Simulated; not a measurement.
# Ga$_{2}$O$_{3}$: Fe on a Ga site

All numbers below come from DFT PBE, scalar-relativistic, plane waves, PAW. Run with 420 eV cutoff, 2×2×2 k-mesh, shifted by half a step, Gaussian smearing of 0.01 eV, collinear spin.

Host crystal, relaxed:

```yaml
crystal:
  lattice:
    - [6.22710, -1.54165, 0.00622]
    - [6.22710, 1.54165, 0.00622]
    - [-1.39798, 0.00000, 5.70894]
  atoms:
    - { symbol: Ga, position: [0.34150, 0.34150, 0.68582] }
    - { symbol: Ga, position: [0.65850, 0.65850, 0.31418] }
    - { symbol: Ga, position: [0.91007, 0.91007, 0.20527] }
    - { symbol: Ga, position: [0.08993, 0.08993, 0.79473] }
    - { symbol: O, position: [0.50398, 0.50398, 0.74331] }
    - { symbol: O, position: [0.49602, 0.49602, 0.25669] }
    - { symbol: O, position: [0.82630, 0.82630, 0.43567] }
    - { symbol: O, position: [0.17370, 0.17370, 0.56433] }
    - { symbol: O, position: [0.16351, 0.16351, 0.10920] }
    - { symbol: O, position: [0.83649, 0.83649, 0.89080] }
```

Supercell of 60 atoms, rows in host cell vectors: -1 2 1; -2 1 -1; 1 -2 1. Atoms relax at the host's cell from a start displaced at random by 0.06 Å near the defect, so other minima may exist. The cell is small, so energies carry finite-size errors of tenths of an eV. The host's Kohn–Sham gap is 2.01 eV. Atoms are taken from and returned to the elements' standard states.

Defect: Fe on a Ga site at (0.341, 0.341, 0.686) of the host cell.

Q: What is the formation energy of the neutral defect?

A: 1.80 eV.

Q: Does the neutral defect carry a moment, and how do its surroundings relax?

A: It changes the cell's moment by 5.00 μB. The nearest neighbours before are 3 O at 1.97 Å, 1 O at 2.04 Å, 2 O at 2.11 Å; after relaxation the atoms near the site are 2 O at 1.96 Å, 1 O at 1.98 Å, 1 O at 2.09 Å, 2 O at 2.18 Å; the largest move is 0.06 Å.

Cost: 2 runs of about 66 core-minutes in all, on Intel Xeon Processor @ 2.50GHz (Skylake/Cascade Lake) (shared hosts).